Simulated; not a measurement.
# GaN: Y on a Ga site

The calculation used DFT PBE, scalar-relativistic, plane waves, PAW. Settings: 420 eV cutoff, 2×2×2 k-mesh, shifted by half a step, Gaussian smearing of 0.01 eV, collinear spin in charge +1, -1 alone.

Host crystal, relaxed:

```
Ga N
1.0
     0.00000    2.27424    2.27424
     2.27424    0.00000    2.27424
     2.27424    2.27424    0.00000
Ga N
1 1
Direct
  0.00000 0.00000 0.00000
  0.75000 0.75000 0.75000
```

Supercell of 32 atoms, rows in host cell vectors: 1 1 1; 1 -3 1; 1 1 -3. Atoms relax at the host's cell, keeping the symmetry that the supercell leaves at the site. The cell is small, so energies carry finite-size errors of tenths of an eV. The host's Kohn–Sham gap is 1.54 eV. Atoms are taken from and returned to the elements' standard states. Charged cells are corrected for image charges with the computed static dielectric tensor (mean 11.0) and aligned with the host's potential at far atoms (alignment terms reach 0.51 eV; the program doubts the alignment in some charges, where it is up to 0.51 eV). No band-filling term is added, and the Fermi level counts from the host's valence band top.

Defect: Y on a Ga site set at (0.000, 0.000, 0.000) of the host cell. Before relaxation its nearest neighbours are 4 N at 1.97 Å.

```json
{"charge": "+1", "E_f at the valence band top (eV)": "-0.20", "over the neutral state (eV)": "0.56", "moment (μB)": "1.00", "largest move (Å)": "0.22", "atoms near the site": "4 N at 2.19 Å"}
{"charge": "0", "E_f at the valence band top (eV)": "-0.76", "over the neutral state (eV)": "0.00", "moment (μB)": "0.00", "largest move (Å)": "0.21", "atoms near the site": "4 N at 2.18 Å"}
{"charge": "-1", "E_f at the valence band top (eV)": "2.52", "over the neutral state (eV)": "3.29", "moment (μB)": "0.50", "largest move (Å)": "0.20", "atoms near the site": "4 N at 2.17 Å"}
```

Among the charges computed the stable one is 0 at the valence band top and stays so across the gap. In charge +1, -1 the extra carrier would gain by moving to a band edge of the host, so it isn't bound in the gap. In charge +1, -1 the cell has partly filled bands: a level of the defect may be part filled, the carrier may sit in the host's bands, or levels may cross between the k points, so transitions that involve it are doubtful. Fractional moments come from partly filled bands of the small cell.

Time and hardware: 7 of the runs behind this (inputs of 2 to 32 atoms) took 4 to 49 s of wall time each (median 22 s), on 1 to 4 threads of Arm Neoverse V2 (where recorded). For example: PBE single point, 6 s on 4 threads; PBE relaxation (3 runs), 22 to 49 s each on 4 threads. Launch command of the longest: `dft run input.yaml --threads 4 --pin off --max-ram 6144MiB --backend cpu --events-out ev --progress --plain --runs-dir out`. Each time covers all that its run computed. Some machines were shared, and the program was a development build.
